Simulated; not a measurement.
HCN on a (001) slab of SnS2 (P-3m1 (No. 164)), 3 planes, outer planes S (top) and S (bottom), 1 a cell of 46.7 Å², relaxed and still whole (its atoms last):

```yaml
crystal:
  lattice:
    - [7.33948, 0.00000, 0.00000]
    - [-3.66974, 6.35618, 0.00000]
    - [0.00000, 0.00000, 20.95629]
  atoms:
    - { symbol: S, position: [0.16667, 0.33333, 0.38175] }
    - { symbol: S, position: [0.16667, 0.83333, 0.38175] }
    - { symbol: S, position: [0.66667, 0.33333, 0.38175] }
    - { symbol: S, position: [0.66667, 0.83333, 0.38175] }
    - { symbol: Sn, position: [0.99985, 0.00000, 0.45278] }
    - { symbol: Sn, position: [0.99948, 0.49966, 0.45230] }
    - { symbol: Sn, position: [0.50041, 0.00065, 0.45239] }
    - { symbol: Sn, position: [0.50031, 0.49974, 0.45234] }
    - { symbol: S, position: [0.33349, 0.16679, 0.52327] }
    - { symbol: S, position: [0.33370, 0.66678, 0.52314] }
    - { symbol: S, position: [0.83343, 0.16753, 0.52307] }
    - { symbol: S, position: [0.83339, 0.66593, 0.52307] }
    - { symbol: C, position: [0.66732, 0.82334, 0.67114] }
    - { symbol: N, position: [0.84702, 0.93654, 0.67460] }
    - { symbol: H, position: [0.50027, 0.71837, 0.66725] }
```

Computed with DFT PBE+D3(BJ), scalar-relativistic, plane waves, PAW. Settings: cutoff 420 eV, Γ-centred mesh 3×3×1 on the computed 15-atom cell, Gaussian smearing of 0.05 eV; no spin polarisation. The cell repeats along c with a dipole correction in the vacuum.

It binds with 0.18 eV a molecule against the clean slab and the free molecule (no zero-point or thermal terms); its shortest contact is H–S 3.21 Å. Take first-order desorption with no barrier to adsorption, no reaction on the face and an assumed prefactor of 10^13 s⁻¹.

(1) How long does a molecule stay at 300 K?

(2) Where does its peak lie in a desorption experiment heated at 5 K/s?

(3) Is this physisorption or chemisorption?

The clean reference is an ideal cut relaxed in this small cell. Real faces with dangling bonds reconstruct or are passivated, and a lower clean face would weaken the binding, shorten τ and lower T_p.

Answers

(1) τ = ν⁻¹·exp(E/k_BT) with k_BT = 0.0259 eV: E/k_BT = 7.0, so τ ≈ 1×10^-10 s. At about one hit a site a second (10⁻⁶ mbar) the coverage is near τ × 1 s⁻¹, so a layer needs more than atmospheric pressure.

(2) The peak obeys E/(k_B·T_p²) = (ν/β)·exp(−E/k_BT_p). Solving gives T_p ≈ 71 K (E/k_BT_p = 29.2). An error of 0.1 eV in E moves it by about 40 K, and larger molecules have larger prefactors, which lowers it.

(3) The tightest contact, C–S 3.72 Å, is 2.06 times the sum of covalent radii, and deformation and lateral interaction add up to -0.04 eV; under 0.01 e cross the plane between them. This is physisorption.

Wall-clock times, where recorded: PBE+D3(BJ) cell relaxation (3 atoms), 7 s on 2 threads; PBE+D3(BJ) single point (3 runs, 3 to 15 atoms), 4.4 to 26 s each on 2 threads; PBE+D3(BJ) relaxation (5 runs, 3 to 15 atoms), 8.6 s to 11 min each on 2 to 4 threads. They ran on Arm Neoverse V1 or Arm Neoverse V2. Launch command of the longest: `dft run input.yaml --threads 2 --pin off --max-ram 5120MiB --backend cpu --events-out ev --progress --plain --runs-dir out`. Each time covers all that its run computed. The hosts were shared, so the times are rough. The program was a development build.
